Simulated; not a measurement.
Cu3Pd: zone-centre modes under pressure

Cu3Pd, Pm-3m, a = 3.655 Å. The structure is a COD entry; whether it is the stable form wasn't checked. The program: PBEsol, PAW, 420 eV, Γ-centred 12×12×12 mesh on 4 atoms, Fermi-Dirac smearing 0.15 eV; no spin polarisation. Cell and atoms are relaxed at each pressure with the symmetry kept; optical modes at Γ by linear response, in cm⁻¹, matched by rank (the highest 3 distinct ones).

| P (GPa) | V (Å³/atom) | ω1 | ω2 | ω3 |
| --- | --- | --- | --- | --- |
| 0 | 12.206 | 152.5 | 183.9 | 249.7 |
| 8 | 11.719 | 165.1 | 200.2 | 274.0 |
| 25 | 10.963 | ? | ? | ? |

Problem. Get each mode's Grüneisen parameter γ = −d ln ω/d ln V from the other rows and predict the missing frequencies.

Solution. ln(V/V0) = 0.0000, -0.0407, -0.1074; a line through ln(ω/ω0) of the 2 known rows gives ω1: γ = 1.951, predicted 188.0, computed 186.7; ω2: γ = 2.087, predicted 230.1, computed 228.3; ω3: γ = 2.282, predicted 319.0, computed 315.5. The worst miss is 1.1 %: γ isn't constant over this range. In a metal these frequencies hang on the mesh and smearing.

Timing: 3 timed runs behind this (PBEsol phonon) needed 6.5 to 8.2 min of wall time each, on one thread of Arm Neoverse V1 or Arm Neoverse V2. The hosts were shared, so the times are rough. The program was a development build.
